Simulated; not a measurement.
One structure, 3 elements: CaO, CaS, CaSe

Plane-wave DFT with scalar-relativistic PAW potentials, cutoff 420 eV, Γ-centred meshes chosen by cell and gap, Gaussian smearing with energies taken to zero width. Every cell was relaxed (cell and atoms) in a run of its own, within the symmetry of its start. Functional: PBEsol.

All members share space group F-43m and the same sites; only the element on one set of sites changes (O, S, Se). Members needn't be the stable form of their composition. Energies over the elements, where given, are against the elements' standard states in the same functional (H₂, N₂, O₂ and halogens uncorrected, Hg as a solid). The first member:

Space group F-43m (No. 216). a = 5.179 Å, b = 5.179 Å, c = 5.179 Å, α = 90.00°, β = 90.00°, γ = 90.00°
```csv
atom,site,symmetry,x,y,z
Ca,4c,-43m,0.7500,0.7500,0.2500
O,4a,-43m,0.0000,0.0000,0.0000
```

**Question.** How do size, gap and binding change down the group?

**Answer.**
| compound | V (Å³/atom) | a (Å) | gap on mesh (eV) | energy over elements (eV/atom) |
| --- | --- | --- | --- | --- |
| CaO | 17.36 | 5.179 | 3.27 | -2.819 |
| CaS | 30.24 | 6.231 | 3.58 | -1.887 |
| CaSe | 34.36 | 6.502 | 3.14 | -1.726 |

Over the series the volume grows at each step down the group; the gap has no steady trend; binding against the elements weakens. Less electronegative, larger anions gain less from charge transfer and lattice energy, in line with the weaker binding.

Run times: 7 timed runs behind this took 0.71 to 8.8 s of wall time each (median 4.7 s), on 1 to 8 threads of AMD EPYC 9R45 (Zen 5) or Arm Neoverse V1 (where recorded). Launch command of the longest: `dft run input.yaml --threads 1 --pin off --max-ram 2560MiB --backend cpu --events-out ev --progress --plain --runs-dir out`. Some hosts were shared, so the times are rough. The program was a development build.
